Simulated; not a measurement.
The system is NbC (Niobocarbide).

```
CELL_PARAMETERS angstrom
0.00000 2.23455 2.23455
2.23455 0.00000 2.23455
2.23455 2.23455 0.00000
ATOMIC_POSITIONS crystal
Nb 0.00000 0.00000 0.00000
C 0.50000 0.50000 0.50000
```

Base run:

| Quantity | Value |
| --- | --- |
| Program | unnamed code |
| Functional | PBEsol |
| Potentials or basis | all-electron LAPW, scalar-relativistic |
| Cutoff | 288 eV (chosen from the basis error) |
| Basis error allowed | 0.001 eV/atom |
| k mesh | 10 × 10 × 10 |
| Occupations | fermi-dirac, width 0.05 eV |
| Spin | no spin polarisation |
| Hubbard terms | Nb d U = 4 eV |

Its results: band gap on the k mesh none (metal or under the smearing width); pressure -2.1 GPa.

**Question.** The run is repeated on the same cell with these changes: hubbard terms from Nb d U = 4 eV to Nb d U = 8 eV. What comes out?

**Answer.** Band gap on the k mesh none (metal or under the smearing width); pressure 0.5 GPa.

Caveats: U is the effective U less J, on atomic orbitals that reach past the spheres; U without spin polarisation on a metal has little footing; the U is typed as a test and isn't derived for this compound.

Of two timed runs behind this (inputs of 2 atoms), the shorter took 7.8 s of wall time and the longer 9.1 s, on one thread of Intel Xeon Platinum 8488C (Sapphire Rapids). The hosts were shared with other jobs. The program was a development build.
